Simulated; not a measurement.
SiC (Moissanite 3C) under changes of volume

One of the cells (10.346 Å³/atom); the others are scaled copies at fixed shape and fractional positions:

```
CELL_PARAMETERS angstrom
0.00000 2.17900 2.17900
2.17900 0.00000 2.17900
2.17900 2.17900 0.00000
ATOMIC_POSITIONS crystal
Si 0.00000 0.00000 0.00000
C 0.75000 0.75000 0.75000
```

| Item | Value |
| --- | --- |
| Program | unnamed code |
| Functional | wPBEh |
| Potentials or basis | built-in PAW |
| Cutoff | 420 eV (not typed: the program's choice for these potentials) |
| k mesh | 5 × 5 × 5 |
| Occupations | fermi-dirac, width 0.05 eV |
| Spin | no spin polarisation |

```tsv
volume (Å³/atom)	energy over the lowest point (meV/atom)	pressure (GPa)
9.725	?	?
9.932	10.37	9.2
10.139	1.89	3.9
10.346	0.00	-0.8
10.553	3.94	-5.2
10.760	13.28	-9.1
10.967	27.31	-12.7
```

What does the run at 9.725 Å³/atom give?

Energy over the lowest point 25.88 meV/atom; pressure 15.0 GPa.

Worked out: A Birch-Murnaghan fit of order 3 (a polynomial in V^(-2/3)) to the other rows has its minimum at 10.31 Å³/atom with B0 = V·E''(V) = 232 GPa and B' = 4.3. It gives 26.16 meV/atom at 9.725 Å³/atom, against the run's 25.88, and -dE/dV = 15.3 GPa, against 15.0.

Energies are extrapolated to zero smearing.

Caveats: all runs use coarse meshes; the PAW data sets come from PBE, with cores solved anew for the run's functional, which leaves a small shift of forces and pressure; the thresholds are loose for stress.

Timing: 7 timed runs behind this (wPBEh single point; inputs of 2 atoms) took 3.6 to 4.4 s of wall time each (median 3.7 s), on 2 threads of AMD EPYC 7B13 (Zen 3). Launch command: `dft run input.yaml --threads 2 --pin off --max-ram 5632MiB --backend cpu --events-out ev --progress --plain --runs-dir out`. The hosts were shared, so the times are rough. The program was a development build.
